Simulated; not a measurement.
# Pd (Fm-3m): settings compared, part 2 of 2

**4. Band structure, PBEsol**

Contents of input.yaml:

```yaml
crystal:
  lattice:
    - [0.0, 1.9465, 1.9465]
    - [1.9465, 0.0, 1.9465]
    - [1.9465, 1.9465, 0.0]
  atoms:
    - { symbol: Pd, position: [0.0, 0.0, 0.0] }
hamiltonian:
  xc: pbesol
  pseudopotentials: { kind: paw }
kpoints:
  mp_grid: { grid: [12, 12, 12] }
  band_path:
    path:
      - [[0.0, 0.0, 0.0], [0.5, 0.0, 0.5], [0.5, 0.25, 0.75], [0.375, 0.375, 0.75], [0.0, 0.0, 0.0], [0.5, 0.5, 0.5], [0.625, 0.25, 0.625], [0.5, 0.25, 0.75], [0.5, 0.5, 0.5], [0.375, 0.375, 0.75]]
      - [[0.625, 0.25, 0.625], [0.5, 0.0, 0.5]]
    npoints: 14
scf:
  occupations: { method: fermi_dirac, width: 0.05 }
  n_extra_bands: 6
output:
  forces: true
  stress: true
  eigenvalues: true
  fatbands: false
  write_density: true
  write_potential: true
  elf: true
  volumetric_format: npy
```

Potentials or basis: built-in PAW.

Run with:

```bash
$ dft run input.yaml --threads 2 --pin off --max-ram 5632MiB --backend cpu --events-out ev --progress --plain --runs-dir out
```

The log of the run:

```text
Warning: RAYON_NUM_THREADS=2 ignored (pool sized by the plan → 2); use --threads N
scf.n_extra_bands = 6 over 9 filled bands (N_el = 18.0): the run solves 15 bands
Engine: dft, x86_64-unknown-linux-gnu
Pseudopotentials: kind: paw
Pseudopotential: Pd, paw, valence charge 18, recommended cutoff 420 eV (normal), Pd.paw
Functional definition: PBEsol
  exchange = pbesol_x
  correlation = pbesol_c
Crystal: 1 atoms, lattice volume = 14.750 Å³
Basis set: ecut = 420 eV, 283 PW (Γ), exchange–correlation on 40×40×40 points (8 copies of the dense FFT grid, shifted against one another)
Bands: 15, of which v1, the nominal top of the filled ones, is band 9 counted from 1 (8 counted from 0)
Symmetry: 48 space group operations
Space group: Fm-3m (ITA 225), of the structure as read, at distance tolerance 2.5e-5 Å
k-points: 72 of 1728
Non-local potential: Pd, projectors of the file, l = 0: 2, l = 1: 2, l = 2: 2, l = 3: 1
PAW form: soft (Blöchl's): semilocal exchange-correlation on the pseudo side does not see the compensation charge
PAW frozen core: Pd, regenerated for the run's functional, and the local potential with it (the file was generated under x = pbe(κ = 0.804, μ = 0.2195149727645171), c = pbe(β = 0.06672455060314922))
PAW one-centre angular grid: Pd, 590 points (default); XC on 64 Gauss nodes
Initial density: superposition of atomic densities (neutral atoms: chi_scale 0, normalization atom), corrected by the library's trained network
Initial wavefunctions: pseudopotential atomic-orbital guess
Functional: x = pbesol(κ = 0.804, μ = 0.12345679012345678), c = pbesol(β = 0.046)
SCF iter   1: F=—  HF=-6906.663754 eV  |F-HF|=—  |Δ(HF+E_count)|=         —  Δρ=1.15e-2  dr2=1.60e-2  ethr=1.77e-3  ⟨swp⟩=5.6  Hψ=6000  notcnv=0  defer=2
preconditioner: auto → none  [metal: Δε(μ)=0.004 eV  Ē_g=18.236 eV  σ=0.050 eV  W_gap=0.02  n_scr=8 (ndim 8)  ℏωp=30.6 eV  f_vac=0.000  D(μ)=2.43/eV (n_scr^D=50)  sad-step TF]
SCF iter   2: F=—  HF=-6906.659593 eV  |F-HF|=—  |Δ(HF+E_count)|=   4.16e-3  Δρ=3.26e-3  dr2=9.75e-4  ethr=8.89e-5  ⟨swp⟩=2.0  Hψ=1955  notcnv=0  defer=92
SCF iter   3: F=—  HF=-6906.659335 eV  |F-HF|=—  |Δ(HF+E_count)|=   2.57e-4  Δρ=7.48e-4  dr2=1.85e-5  ethr=5.42e-6  ⟨swp⟩=2.1  Hψ=1292  notcnv=0  defer=92
SCF iter   4: F=—  HF=-6906.659338 eV  |F-HF|=—  |Δ(HF+E_count)|=   3.12e-6  Δρ=6.48e-5  dr2=2.46e-7  ethr=1.03e-7  ⟨swp⟩=2.2  Hψ=1274  notcnv=0  defer=92
iter 5 did not close the SCF: its close was put off for the readings that it lacked (scf_convergence_deferred on its scf_iter line)
SCF iter   5: F=-6906.659339 eV  HF=-6906.659339 eV  |F-HF|=1.74e-9  |Δ(HF+E_count)|=   2.97e-7  Δρ=6.63e-6  dr2=3.84e-9  ethr=1.37e-9  ⟨swp⟩=2.0  Hψ=1554  notcnv=0  defer=92
SCF iter   6: F=-6906.659339 eV  HF=-6906.659339 eV  |F-HF|=3.82e-11  |Δ(HF+E_count)|=   1.04e-9  Δρ=8.74e-7  dr2=6.12e-11  ethr=2.13e-11  ⟨swp⟩=8.2  Hψ=5481  notcnv=0
SCF 1 converged in 6 iterations: F = -6906.659339 eV  dr2 = 6.12e-11
NSCF: frozen V_eff on 142 k-points
SCF converged after 6 iterations
Free energy (F): -6906.659339 eV
Harris-Foulkes:  -6906.659339 eV  (|F-HF|=3.82e-11)
Internal energy: -6906.639802 eV  (E = F + TS)
E sigma→0 (E₀):  -6906.649570 eV
Entropy (-TS):   -0.019537 eV (-19.537 meV/atom)
Fermi energy:    19.623872 eV
--- Per-component energies (eV) ---
  E_band       = -139.491222
  E_kinetic    = 513.158158
  E_local      = -1747.883765  (includes V_loc(G=0)·N_el)
  E_nonlocal   = 219.136133
  E_hartree    = 708.302275
  E_xc         = -167.656882
  E_vxc        = -211.139981  (∫ρ·V_xc dr)
  E_paw        = -3684.682033  (= ΣΔE_a)
  E_vpaw       = -329.366949  (= ΣTr[D̂ρ^β])
  E_aug_tail   = 0.000234  (compensation charges beyond the density's cutoff)
  E_ewald      = -2747.316447
  E_core_change = 0.302524  (= ΣΔE_core)
  E_smearing   = -0.019537  (= −TS)
  E_closure    = 0.000000  (closes the sum)
  Σ components = -6906.659339   (vs F -6906.659339, Δ=0.00e0)
--- Forces (eV/Å), atoms counted from 1 ---
  atom   1  Pd     0.00000000     0.00000000     0.00000000
  max |Σ_I F_I| component: 4.72e-32 eV/Å
--- Stress (GPa, compression-positive) ---
       -2.907318      -0.000000       0.000000
        0.000000      -2.907318      -0.000000
       -0.000000       0.000000      -2.907318
  P = ⅓ Tr σ = -2.9073 GPa (-29.073 kbar)
--- Band table (eV; the first three rows and the last of 72) ---
  k-point 0: bands = ["-64.4413", "-29.9554", "-29.9554", "-29.9554", "12.4005", "16.7823", "16.7823", "16.7823", "18.4165", "18.4165", "36.5915", "41.2945", "41.2945", "41.2945", "46.7777"]
  k-point 1: bands = ["-64.4377", "-29.9837", "-29.9594", "-29.9594", "12.6516", "16.6954", "16.8676", "16.8676", "18.3771", "18.3771", "36.8447", "39.8674", "41.5850", "41.5850", "47.4679"]
  k-point 2: bands = ["-64.4277", "-30.0605", "-29.9704", "-29.9704", "13.3326", "16.5429", "17.0410", "17.0410", "18.3501", "18.3501", "36.7276", "37.9032", "42.3517", "42.3517", "45.7519"]
  k-point 71: bands = ["-64.3684", "-30.2294", "-30.2294", "-30.1135", "15.2888", "16.2282", "16.2282", "18.3146", "19.9368", "28.4798", "28.4798", "29.8989", "31.2047", "44.9828", "44.9828"]
```

bands.tsv:

```text
# k_distance	band_0	band_1	band_2	band_3	band_4	band_5	band_6	band_7	band_8	band_9	band_10	band_11	band_12	band_13	band_14
# fermi_ev = 19.623872
# lock_threshold_ev = 1e-6
[... 155 lines left out ...]
10.197357	-83.992307	-49.965003	-49.743256	-49.731445	-5.329195	-5.046183	-0.120732	-0.082813	0.271917	3.788567	10.662168	12.443530	13.346077	21.360763	22.255072
10.238115	-83.992302	-49.967554	-49.739364	-49.732670	-5.362105	-5.079230	-0.078643	0.074335	0.288868	3.577219	10.679514	12.714181	13.238959	21.410965	21.916225
10.278874	-83.992302	-49.969387	-49.736543	-49.733554	-5.386526	-5.102324	-0.047961	0.199858	0.300990	3.412919	10.690781	12.922296	13.161514	21.439129	21.668305
10.319633	-83.992304	-49.970491	-49.734835	-49.734085	-5.401551	-5.115967	-0.029297	0.281981	0.308278	3.307492	10.697197	13.053884	13.114663	21.422245	21.546951
10.360392	-83.992304	-49.970859	-49.734262	-49.734262	-5.406622	-5.120479	-0.023030	0.310712	0.310712	3.271010	10.699321	13.099083	13.099083	21.392831	21.529134
```

Run time: 1.1 s. Hardware: 2 threads of Intel Xeon Platinum 8488C (Sapphire Rapids), shared host; peak memory 0.33 GiB.

What came out:

```
Free energy            : -6906.6593 eV
Pressure               : -2.9 GPa
Band gap on the k mesh : none (metal or under the smearing width)
```

Levels at the corners of the path, in eV from the Fermi level:
| point | band 7 | band 8 | band 9 | band 10 | band 11 | band 12 |
| --- | --- | --- | --- | --- | --- | --- |
| Γ | -2.84 | -2.84 | -1.21 | -1.21 | 16.97 | 21.67 |
| X | -0.02 | 0.31 | 0.31 | 3.27 | 10.70 | 13.10 |
| W | -3.40 | -1.31 | 0.31 | 8.86 | 8.86 | 10.28 |
| K | -1.98 | -0.94 | -0.15 | 7.07 | 8.03 | 10.76 |
| Γ | -2.84 | -2.84 | -1.21 | -1.21 | 16.97 | 21.67 |
| L | -2.88 | 0.00 | 0.00 | 0.94 | 7.27 | 16.37 |
| U | -1.98 | -0.94 | -0.15 | 7.07 | 8.03 | 10.76 |
| W | -3.40 | -1.31 | 0.31 | 8.86 | 8.86 | 10.28 |
| L | -2.88 | 0.00 | 0.00 | 0.94 | 7.27 | 16.37 |
| K | -1.98 | -0.94 | -0.15 | 7.07 | 8.03 | 10.76 |
| U | -1.98 | -0.94 | -0.15 | 7.07 | 8.03 | 10.76 |
| X | -0.02 | 0.31 | 0.31 | 3.27 | 10.70 | 13.10 |

Caveat: the PAW data sets come from PBE, with cores solved anew for the run's functional, which leaves a small shift of forces and pressure.

**5. The runs side by side**

| level | spin | k mesh | gap on the mesh (eV) | pressure (GPa) |
| --- | --- | --- | --- | --- |
| LDA | off | 12 × 12 × 12 | none | -8.7 |
| LDA | SOC, no magnetisation | 9 × 9 × 9 | none | -8.6 |
| PBEsol | off | 12 × 12 × 12 | none | -2.9 |

Alike in all rows: task band structure; potentials or basis built-in PAW; cell as given; cutoff (eV) 420; smearing fermi-dirac 0.05 eV.

The pressure there spans -8.7 GPa (LDA) to -2.9 GPa (PBEsol); a positive pressure means that this level wants a larger cell, a negative one a smaller.

Caveats: the PAW data sets come from PBE, with cores solved anew for the run's functional, which leaves a small shift of forces and pressure.

Total energies depend on the potentials used, so only differences within one code and one set of settings carry meaning.
